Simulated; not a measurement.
C:

```
C
1.0
     1.23319    0.71198    8.28262
    -1.23319    0.71198    8.28262
     0.00000   -1.42396    8.28262
C
4
Cartesian
  0.0000 0.0000 2.1661
  0.0000 0.0000 18.7315
  0.0000 0.0000 6.1163
  0.0000 0.0000 22.6818
```

This isn't the form of C at room conditions, which is graphite.

Base run:

```yaml
Program: an electronic-structure code
Functional: PBEsol
Potentials_or_basis: all-electron LAPW, scalar-relativistic
Cutoff: 479 eV (chosen from the basis error)
Basis_error_allowed: 0.002 eV/atom
k_mesh: 12 × 12 × 12
Occupations: fermi-dirac, width 0.05 eV
Spin: no spin polarisation
```

Its results: band gap on the k mesh 0.19 eV, direct; pressure -2.1 GPa; largest force 0.005 eV/Å.

Task: The run is repeated on the same cell with these changes: functional from PBEsol to r2SCAN. What comes out?

Result: Band gap on the k mesh 0.20 eV, direct; pressure -3.2 GPa; largest force 0.005 eV/Å.

Caveats: the mesh misses the band edges, which the band path finds closer together.

Wall times with 4 atoms in the input: r2SCAN band structure, 33 s; PBEsol band structure, 34 s. They ran on 2 threads of Arm Neoverse V2. The times give a sense of scale, and aren't a controlled comparison. The hosts were shared with other jobs. The program was a development build.
